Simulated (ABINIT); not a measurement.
# InTe (Fm-3m) in ABINIT: settings compared, part 2 of 2

ABINIT 10.8.3 (patched build). The steps go on from the part before.

## (5) Equation of state, LDA

File run.abi:

```
# Datasets: one volume each
ndtset 7
getwfk -1
scalecart1 3*0.9795861087
scalecart2 3*0.9864848297
scalecart3 3*0.9932883884
scalecart4 3*1.0000000000
scalecart5 3*1.0066227096
scalecart6 3*1.0131594038
scalecart7 3*1.0196128224

# Pseudopotentials
pp_dirpath "./"
pseudos "Te.hgh, In.hgh"

# Structure
acell 3*1.0
rprim
     0.0000000000     5.8203564638     5.8203564638
     5.8203564638     0.0000000000     5.8203564638
     5.8203564638     5.8203564638     0.0000000000
ntypat 2
znucl 52 49
natom 2
typat 1 2
xred
     0.5000000000     0.5000000000     0.5000000000
     0.0000000000     0.0000000000     0.0000000000

# Plane-wave basis
ecut 16.0

# k points
kptopt 1
ngkpt 8 8 8
nshiftk 1
shiftk 0.0 0.0 0.0

# Exchange and correlation
ixc 7

# Bands and occupations
nband 9
occopt 3
tsmear 0.05 eV

# SCF cycle
nstep 100
tolvrs 1.0e-10

# Output
iomode 3
prtwf 1
prtden 0
prteig 0
prtebands 0
enunit 2
```

Potentials or basis: HGH LDA.

The run is started by

```
$ abinit run.abi > log 2>&1
```

run.abo:

```text
.Version 10.8.3 of ABINIT
 DATASET    1 : space group Fm -3 m (#225); Bravais cF (face-center cubic)
================================================================================
 Values of the parameters that define the memory need for DATASET  1.
     intxc =       0    ionmov =       0      iscf =       7    lmnmax =       6
     lnmax =       6     mgfft =      30  mpssoang =       3    mqgrid =    3001
     natom =       2  nloc_mem =       1    nspden =       1   nspinor =       1
    nsppol =       1      nsym =      48    n1xccc =       0    ntypat =       2
    occopt =       3   xclevel =       1
       mpw =        1151          nfft =       27000          nkpt =          29
================================================================================
================================================================================
[... 61 lines left out ...]
 DATASET    7 : space group Fm -3 m (#225); Bravais cF (face-center cubic)
================================================================================
 Values of the parameters that define the memory need for DATASET  7.
     intxc =       0    ionmov =       0      iscf =       7    lmnmax =       6
     lnmax =       6     mgfft =      32  mpssoang =       3    mqgrid =    3001
     natom =       2  nloc_mem =       1    nspden =       1   nspinor =       1
    nsppol =       1      nsym =      48    n1xccc =       0    ntypat =       2
    occopt =       3   xclevel =       1
       mpw =        1303          nfft =       32768          nkpt =          29
================================================================================
================================================================================

--------------------------------------------------------------------------------
------------- Echo of variables that govern the present computation ------------
--------------------------------------------------------------------------------
 -outvars: echo values of preprocessed input variables --------
            acell      1.0000000000E+00  1.0000000000E+00  1.0000000000E+00 Bohr
              amu      1.27600000E+02  1.14820000E+02
             ecut      1.60000000E+01 Hartree
           enunit           2
           getwfk          -1
              ixc           7
           jdtset        1    2    3    4    5    6    7
         kptrlatt        8    0    0      0    8    0      0    0    8
          kptrlen1     6.45055654E+01
          kptrlen2     6.49598449E+01
          kptrlen3     6.54078580E+01
          kptrlen4     6.58498164E+01
          kptrlen5     6.62859206E+01
          kptrlen6     6.67163607E+01
          kptrlen7     6.71413171E+01
            natom           2
            nband           9
           ndtset           7
            ngfft1         30      30      30
            ngfft2         30      30      30
            ngfft3         30      30      30
            ngfft4         30      30      30
            ngfft5         30      30      30
            ngfft6         30      30      30
            ngfft7         32      32      32
             nkpt          29
            nstep         100
             nsym          48
           ntypat           2
           occopt           3
           prtden           0
        prtebands           0
           prteig           0
            rprim1     0.0000000000E+00  5.7015403396E+00  5.7015403396E+00
                       5.7015403396E+00  0.0000000000E+00  5.7015403396E+00
                       5.7015403396E+00  5.7015403396E+00  0.0000000000E+00
            rprim2     0.0000000000E+00  5.7416933550E+00  5.7416933550E+00
                       5.7416933550E+00  0.0000000000E+00  5.7416933550E+00
[... 32 lines left out ...]
           xangst7     3.1404074908E+00  3.1404074908E+00  3.1404074908E+00
                       0.0000000000E+00  0.0000000000E+00  0.0000000000E+00
            xcart1     5.7015403396E+00  5.7015403396E+00  5.7015403396E+00
                       0.0000000000E+00  0.0000000000E+00  0.0000000000E+00
            xcart2     5.7416933550E+00  5.7416933550E+00  5.7416933550E+00
                       0.0000000000E+00  0.0000000000E+00  0.0000000000E+00
            xcart3     5.7812924918E+00  5.7812924918E+00  5.7812924918E+00
                       0.0000000000E+00  0.0000000000E+00  0.0000000000E+00
            xcart4     5.8203564638E+00  5.8203564638E+00  5.8203564638E+00
                       0.0000000000E+00  0.0000000000E+00  0.0000000000E+00
            xcart5     5.8589029944E+00  5.8589029944E+00  5.8589029944E+00
                       0.0000000000E+00  0.0000000000E+00  0.0000000000E+00
            xcart6     5.8969488848E+00  5.8969488848E+00  5.8969488848E+00
                       0.0000000000E+00  0.0000000000E+00  0.0000000000E+00
            xcart7     5.9345100814E+00  5.9345100814E+00  5.9345100814E+00
                       0.0000000000E+00  0.0000000000E+00  0.0000000000E+00
             xred      5.0000000000E-01  5.0000000000E-01  5.0000000000E-01
                       0.0000000000E+00  0.0000000000E+00  0.0000000000E+00
            znucl       52.00000   49.00000

================================================================================

 chkinp: Checking input parameters for consistency, jdtset=   1.

 chkinp: Checking input parameters for consistency, jdtset=   2.
[... 33 lines left out ...]
 getcut: wavevector=  0.0000  0.0000  0.0000  ngfft=  30  30  30
         ecut(hartree)=     16.000   => boxcut(ratio)=   2.06857

--- Pseudopotential description ------------------------------------------------
- pspini: atom type   1  psp file is ./Te.hgh
    3    1    2    0      2001   0.00000      pspcod,pspxc,lmax,lloc,mmax,r2well

 pspatm : COMMENT -
  the projectors are not normalized,
  so that the KB energies are not consistent with
  definition in PRB44, 8503 (1991).
  However, this does not influence the results obtained hereafter.

- pspini: atom type   2  psp file is ./In.hgh
    3    1    2    0      2001   0.00000      pspcod,pspxc,lmax,lloc,mmax,r2well

 pspatm : COMMENT -
  the projectors are not normalized,
  so that the KB energies are not consistent with
  definition in PRB44, 8503 (1991).
  However, this does not influence the results obtained hereafter.

   5.20463457E+02                                ecore*ucvol(ha*bohr**3)
--------------------------------------------------------------------------------

================================================================================

--- !BeginCycle
iteration_state: {dtset: 1, }
solver: {iscf: 7, nstep: 100, nline: 4, wfoptalg: 0, }
tolerances: {tolvrs: 1.00E-10, }
...
[... 1059 lines left out ...]
-Cartesian components of stress tensor (GPa)         [Pressure= -4.4422E+00 GPa]
- sigma(1 1)=  4.44220853E+00  sigma(3 2)=  0.00000000E+00
- sigma(2 2)=  4.44220853E+00  sigma(3 1)=  0.00000000E+00
- sigma(3 3)=  4.44220853E+00  sigma(2 1)=  0.00000000E+00

== END DATASET(S) ==============================================================
================================================================================

 -outvars: echo values of variables after computation  --------
            acell      1.0000000000E+00  1.0000000000E+00  1.0000000000E+00 Bohr
           etotal1    -1.0321045572E+01
           etotal2    -1.0321093229E+01
           etotal3    -1.0320858546E+01
           etotal4    -1.0320387186E+01
           etotal5    -1.0319691553E+01
           etotal6    -1.0318810045E+01
           etotal7    -1.0317765912E+01
            fcart1    -0.0000000000E+00 -0.0000000000E+00 -0.0000000000E+00
                      -0.0000000000E+00 -0.0000000000E+00 -0.0000000000E+00
            fcart2    -0.0000000000E+00 -0.0000000000E+00 -0.0000000000E+00
                      -0.0000000000E+00 -0.0000000000E+00 -0.0000000000E+00
            fcart3    -0.0000000000E+00 -0.0000000000E+00 -0.0000000000E+00
                      -0.0000000000E+00 -0.0000000000E+00 -0.0000000000E+00
            fcart4    -0.0000000000E+00 -0.0000000000E+00 -0.0000000000E+00
                      -0.0000000000E+00 -0.0000000000E+00 -0.0000000000E+00
            fcart5    -0.0000000000E+00 -0.0000000000E+00 -0.0000000000E+00
                      -0.0000000000E+00 -0.0000000000E+00 -0.0000000000E+00
[... 38 lines left out ...]
                       0.0000000000E+00  0.0000000000E+00  0.0000000000E+00
           xangst1     3.0171252127E+00  3.0171252127E+00  3.0171252127E+00
                       0.0000000000E+00  0.0000000000E+00  0.0000000000E+00
           xangst2     3.0383732734E+00  3.0383732734E+00  3.0383732734E+00
                       0.0000000000E+00  0.0000000000E+00  0.0000000000E+00
           xangst3     3.0593282342E+00  3.0593282342E+00  3.0593282342E+00
                       0.0000000000E+00  0.0000000000E+00  0.0000000000E+00
           xangst4     3.0799999979E+00  3.0799999979E+00  3.0799999979E+00
                       0.0000000000E+00  0.0000000000E+00  0.0000000000E+00
           xangst5     3.1003979434E+00  3.1003979434E+00  3.1003979434E+00
                       0.0000000000E+00  0.0000000000E+00  0.0000000000E+00
           xangst6     3.1205309616E+00  3.1205309616E+00  3.1205309616E+00
                       0.0000000000E+00  0.0000000000E+00  0.0000000000E+00
           xangst7     3.1404074908E+00  3.1404074908E+00  3.1404074908E+00
                       0.0000000000E+00  0.0000000000E+00  0.0000000000E+00
             xred      5.0000000000E-01  5.0000000000E-01  5.0000000000E-01
                       0.0000000000E+00  0.0000000000E+00  0.0000000000E+00
 Calculation completed.
```

Results:

- Equilibrium volume: 27.85 Å³/atom
- Bulk modulus: 52 GPa
- Pressure derivative of the bulk modulus: 5.2

Energy against volume, from the lowest point:
| volume (Å³/atom) | energy (meV/atom) |
| --- | --- |
| 27.465 | 0.65 |
| 28.049 | 0.00 |
| 28.634 | 3.19 |
| 29.218 | 9.61 |
| 29.802 | 19.07 |
| 30.387 | 31.06 |
| 30.971 | 45.27 |

Caveat: the cutoff is too short for stress, so the log's stress isn't used; pressures at fixed basis lie under the slope of the energies; HGH potentials are hard and often keep d shells in the core, so these values are rough.

## (6) Band structure, WC

File run.abi:

```
# Datasets: ground state, then fixed potential
ndtset 2

# Pseudopotentials
pp_dirpath "./"
pseudos "Te.GGA_PBE-JTH.xml, In.GGA_PBE-JTH.xml"

# Structure
acell 3*1.0 Angstrom
rprim
     0.0000000000     3.0800000000     3.0800000000
     3.0800000000     0.0000000000     3.0800000000
     3.0800000000     3.0800000000     0.0000000000
ntypat 2
znucl 52 49
natom 2
typat 1 2
xred
     0.5000000000     0.5000000000     0.5000000000
     0.0000000000     0.0000000000     0.0000000000

# Plane-wave basis
ecut 598.650497 eV
pawecutdg 44.0

# Exchange and correlation
ixc 23

# Bands and occupations
occopt 3
tsmear 0.00183747

# SCF cycle
nstep 100

# Output
iomode 3
prtwf 0
prteig 0
prtebands 0
prtden1 1

# Dataset 1
kptopt1 1
ngkpt1 8 8 8
nshiftk1 1
shiftk1 0.0 0.0 0.0
nband1 14
tolvrs1 1.0e-9

# Dataset 2: bands along G-X-W-K-G-L-U-W-L-K
iscf2 -2
getden2 1
nband2 20
nbdbuf2 4
tolwfr2 1.0e-11
kptopt2 -9
ndivsm2 5
prteig2 1
kptbounds2
     0.0000000000     0.0000000000     0.0000000000
     0.5000000000     0.0000000000     0.5000000000
     0.5000000000     0.2500000000     0.7500000000
     0.3750000000     0.3750000000     0.7500000000
     0.0000000000     0.0000000000     0.0000000000
     0.5000000000     0.5000000000     0.5000000000
     0.6250000000     0.2500000000     0.6250000000
     0.5000000000     0.2500000000     0.7500000000
     0.5000000000     0.5000000000     0.5000000000
     0.3750000000     0.3750000000     0.7500000000
```

Potentials or basis: JTH PAW PBE v2.0.

The run is started by

```
$ abinit run.abi > log 2>&1
```

run.abo:

```text
.Version 10.8.3 of ABINIT
 DATASET    1 : space group Fm -3 m (#225); Bravais cF (face-center cubic)
================================================================================
 Values of the parameters that define the memory need for DATASET  1.
     intxc =       0    ionmov =       0      iscf =      17    lmnmax =      18
     lnmax =       6     mgfft =      36  mpssoang =       3    mqgrid =    3001
     natom =       2  nloc_mem =       2    nspden =       1   nspinor =       1
    nsppol =       1      nsym =      48    n1xccc =       1    ntypat =       2
    occopt =       3   xclevel =       2
       mpw =        1964          nfft =       46656          nkpt =          29
 PAW method is used; the additional fine FFT grid is defined by:
   mgfftf=        50    nfftf =    125000
================================================================================
================================================================================

[... 1404 lines left out ...]
 kpt#  87, nband= 20, wtk=  1.00000, kpt=  0.3750  0.3750  0.7500 (reduced coord)
  -0.59544   -0.59008   -0.58925   -0.58797   -0.58769   -0.45341   -0.26436   -0.23009
  -0.15292   -0.10625    0.09464    0.12385    0.16404    0.19639    0.29777    0.32212
   0.41035    0.45184    0.49542    0.49983

== END DATASET(S) ==============================================================
================================================================================

 -outvars: echo values of variables after computation  --------
            acell      1.8897261259E+00  1.8897261259E+00  1.8897261259E+00 Bohr
           etotal1    -6.6431852081E+01
            fcart1    -0.0000000000E+00 -0.0000000000E+00 -0.0000000000E+00
                      -0.0000000000E+00 -0.0000000000E+00 -0.0000000000E+00
            rprim      0.0000000000E+00  3.0800000000E+00  3.0800000000E+00
                       3.0800000000E+00  0.0000000000E+00  3.0800000000E+00
                       3.0800000000E+00  3.0800000000E+00  0.0000000000E+00
           strten1    -7.5749070729E-06 -7.5749070729E-06 -7.5749070729E-06
                       0.0000000000E+00  0.0000000000E+00  0.0000000000E+00
           xangst      3.0800000000E+00  3.0800000000E+00  3.0800000000E+00
                       0.0000000000E+00  0.0000000000E+00  0.0000000000E+00
             xred      5.0000000000E-01  5.0000000000E-01  5.0000000000E-01
                       0.0000000000E+00  0.0000000000E+00  0.0000000000E+00
 Calculation completed.
```

Results:

| Quantity | Value |
| --- | --- |
| Free energy | -1807.7028 eV |
| Pressure | 0.2 GPa |
| Band gap on the k mesh | none (metal or under the smearing width) |
| Valence electrons inside the program's atomic spheres | Te 3.13; In 11.10 |

Levels at the corners of the path, in eV from the Fermi level:
```tsv
point	band 8	band 9	band 10	band 11	band 12	band 13
Γ	-1.70	-1.70	-1.70	5.35	5.35	5.35
X	-4.17	-3.35	-3.35	2.63	6.89	6.89
W	-4.54	-4.54	0.24	2.49	5.23	5.23
K	-4.92	-2.82	-1.55	3.91	4.71	5.80
Γ	-1.70	-1.70	-1.70	5.35	5.35	5.35
L	-1.44	-1.44	0.96	1.84	1.84	2.06
U	-4.92	-2.82	-1.55	3.91	4.71	5.80
W	-4.54	-4.54	0.24	2.49	5.23	5.23
L	-1.44	-1.44	0.96	1.84	1.84	2.06
K	-4.92	-2.82	-1.55	3.91	4.71	5.80
```

Caveat: the PAW data sets were made with another functional, which shifts forces and pressure a little; spin-orbit coupling is left out, which moves the levels of the heavy elements.

## (7) Summary

| task | level | potentials or basis | spin | cutoff (eV) | fine-grid cutoff | gap on the mesh (eV) | pressure (GPa) |
| --- | --- | --- | --- | --- | --- | --- | --- |
| band structure | LDA-PZ | JTH PAW LDA v2.0 | SOC, no magnetisation | 463 | 925.187 eV | none | - |
| band structure | rPW86PBE | JTH PAW PBE v2.0 | SOC, no magnetisation | 599 | 1197.3 eV | none | 6.5 |
| equation of state | PW91 | JTH PAW PBE v2.0 | off | 599 | 1197.3 eV | - | - |
| band structure | WC | JTH PAW PBE v2.0 | off | 599 | 1197.3 eV | none | 0.2 |

Alike in all rows: cell as given; k mesh 8 × 8 × 8; smearing fermi-dirac 0.05 eV.

Caveats: the PAW data sets were made with another functional, which shifts forces and pressure a little (some runs); pressures at fixed basis lie under the slope of the energies (some runs); the minimum lies near or beyond the end of the volumes run (some runs); spin-orbit coupling is left out, which moves the levels of the heavy elements (some runs).

Total energies depend on the potentials used, so only differences within one code and one set of settings carry meaning.
